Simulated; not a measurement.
# InSb: elastic constants

How stiff is the crystal, and how unevenly? Runs: cell and atoms relaxed (PAW); reference run (PAW); ions clamped (PAW); strain amplitude 0.04 (PAW).

Computed with an electronic-structure code (DFT r²SCAN, frozen-core PAW, scalar-relativistic unless said, unless a step's input says otherwise).

### Step 1. The starting structure

The structure is cubic, space group F-43m (No. 216). The conventional cell has a = 6.478 Å, b = 6.478 Å, c = 6.478 Å, α = 90.00°, β = 90.00°, γ = 90.00°. In (site symmetry -43m) has 4 Sb at 2.81 Å as nearest neighbours. Around Sb (site symmetry -43m) lie 4 In at 2.81 Å.

Structure file:

```xyz
2
Lattice="0.0000 3.2391 3.2391 3.2391 0.0000 3.2391 3.2391 3.2391 0.0000" Properties=species:S:1:pos:R:3 pbc="T T T"
In    0.0000    0.0000    0.0000
Sb    4.8586    4.8586    4.8586
```

Cartesian axes are those of the input's lattice vectors. The structure goes back to a database entry.

### Step 2. Cell and atoms relaxed, PAW

Input file input.yaml:

```yaml
crystal:
  lattice:
    - [0.0, 3.2391, 3.2391]
    - [3.2391, 0.0, 3.2391]
    - [3.2391, 3.2391, 0.0]
  atoms:
    - { symbol: In, position: [0.0, 0.0, 0.0] }
    - { symbol: Sb, position: [0.75, 0.75, 0.75] }
kpoints:
  mp_grid: { grid: [12, 12, 12] }
scf:
  occupations: { method: fermi_dirac, width: 0.05 }
hamiltonian:
  xc: r2scan
  pseudopotentials: { kind: paw }
relax:
  f_tol: 0.002
  max_steps: 80
  cell: {}
output:
  forces: true
  stress: true
  write_density: true
  write_potential: true
  elf: true
  volumetric_format: npy
```

Command:

```
dft run input.yaml --threads 1 --pin off --max-ram 2560MiB --backend cpu --events-out ev --progress --plain --runs-dir out
```

### Step 3. Reference run, PAW

Input file input.yaml:

```yaml
crystal:
  lattice:
    - [0.0, 3.27795174214, 3.27795174214]
    - [3.27795174214, 0.0, 3.27795174214]
    - [3.27795174214, 3.27795174214, 0.0]
  atoms:
    - { symbol: In, position: [0.0, 0.0, 0.0] }
    - { symbol: Sb, position: [0.75, 0.75, 0.75] }
kpoints:
  mp_grid: { grid: [12, 12, 12] }
scf:
  occupations: { method: fermi_dirac, width: 0.05 }
hamiltonian:
  xc: r2scan
  pseudopotentials: { kind: paw }
elastic:
  mode: relaxed_ion
  stencil: two_point
  amplitude: 0.005
```

### Step 4. Ions clamped, PAW

Changes to input.yaml since step 3:

```diff
@@ -16,3 +16,3 @@
 elastic:
-  mode: relaxed_ion
+  mode: clamped_ion
   stencil: two_point
```

### Step 5. Strain amplitude 0.04, PAW

Changes to input.yaml since step 4:

```diff
@@ -16,4 +16,4 @@
 elastic:
-  mode: clamped_ion
+  mode: relaxed_ion
   stencil: two_point
-  amplitude: 0.005
+  amplitude: 0.04
```

(Steps that only read results are left out.)

Before running it: what results should come out? Wanted: C11; C12; C44; bulk, shear and Young's modulus; Debye temperature from sound speeds; universal anisotropy index.

The runs gave:

| quantity | value |
| --- | --- |
| C11 (PAW) | 64 GPa |
| C12 (PAW) | 33 GPa |
| C44 (PAW) | 29 GPa |
| bulk, shear and Young's modulus | 43, 22, 57 GPa |
| Debye temperature from sound speeds | 201 K |
| universal anisotropy index | 0.56 |

**Reading.** All eigenvalues are positive, so the crystal is mechanically stable; by PAW K = 43 and G = 22 GPa, K/G = 1.93, on the ductile side of Pugh's rough line at 1.75, which was drawn for metals. Young's modulus runs from 40 to 72 GPa with direction. Letting the ions relax lowers C44 most, from 46 to 29 GPa. Cautions: frozen-core PAW files fitted under PBE, their cores solved anew for the functional of the run; responses of metals move with mesh and smearing.

**Sources of the measured values.**

InSb, zinc-blende phase: phonons, dielectric constant, electron masses and a core level

Raman scattering from bulk crystals puts the zone-centre TO mode at 180 cm⁻¹ [1] and, at room temperature in (110) backscattering, at 179.6 cm⁻¹ [2]. The LO mode lies at 190.0 cm⁻¹ in (001) backscattering [2]. A buffer layer beneath an α-Sn film gives 187 cm⁻¹ for LO [3], but this is a weak shoulder on the α-Sn peak, so the bulk line is the better reference. Thermal expansion and anharmonicity leave the room-temperature frequencies a few cm⁻¹ below those of a static harmonic lattice.

THz reflectivity of a nominally undoped bulk crystal, fitted with a Drude–Lorentz model, gives TO at 5.3 THz, LO at 5.7 THz and ε∞ = 15.8 [6]. The fitted phonon damping of 0.6 THz exceeds the LO–TO splitting [6], so the Raman lines are a sharper test of the splitting.

THz-pump, THz-probe absorption in nominally undoped InSb shows a peak at 1.2 THz after intense THz excitation, seen at 80 K [4]; a later paper describes the same feature [5] and should not be counted as independent confirmation. It is tentatively assigned to a two-phonon difference process, LO minus LA at the zone boundary [4, 5], and is not a single-phonon frequency.

Cyclotron resonance gives a band-edge electron mass of 0.013 mₑ in earlier microwave work quoted in [8]. Photoexcited electrons in a 6.5 μm layer on GaAs give about 0.0149 mₑ at 4 K, which the authors find consistent with the earlier result within experimental error [8]. In a doped 30 nm quantum well the mass is 0.025 mₑ at 4.2 K [7].

Magnetotransport in another doped 30 nm well gives 0.022 ± 0.002 mₑ [9]. Confinement and the strongly nonparabolic conduction band raise both well masses above the bulk band-edge value.

X-ray photoemission places the In 3d level (presumably the 3d5/2 component) of an InSb(100) substrate under an oxide film at 444.0 eV [10].

Sources

[1] "Mapping of Electronic Band Gap along the Axis of Single InAs/InSbxAs1-x Heterostructured Nanowire" (2016, arXiv:1607.06570)
[2] "Raman study of lattice vibrations in type II superlattice InAs/InAs1-xSbx" (2017, arXiv:1704.04770)
[3] "Controlling structural phases of Sn through lattice engineering" (2024, arXiv:2407.17609)
[4] "Impact ionization in InSb probed by THz-pump THz-probe spectroscopy" (2008, arXiv:0812.4754)
[5] "THz-pump -- THz-probe spectroscopy of semiconductors at high field strengths" (2009, arXiv:0904.2516)
[6] "2D THz spectroscopic investigation of ballistic conduction-band electron dynamics in InSb" (2019, arXiv:1901.00691)
[7] "Cyclotron-resonance-assisted photon drag effect in InSb/InAlSb quantum wells excited by terahertz radiation" (2013, arXiv:1312.0726)
[8] "Hot electron cooling in InSb probed by ultrafast time-resolved terahertz cyclotron resonance" (2021, arXiv:2109.05241)
[9] "Ballistic superconductivity and tunable π–junctions in InSb quantum wells" (2019, doi:10.1038/s41467-019-11742-4)
[10] "Electrical properties and thermal stability in stack structure of HfO2/Al2O3/InSb by atomic layer deposition" (2017, doi:10.1038/s41598-017-09623-1)

Wall times with 2 atoms in the input: r2SCAN relaxation, 1.8 min; r2SCAN elastic-constant run (3 runs), 5.4 to 15 min each. They ran on one thread of Arm Neoverse V1. Each time covers all that its run computed. The hosts were shared with other jobs. The program was a development build.
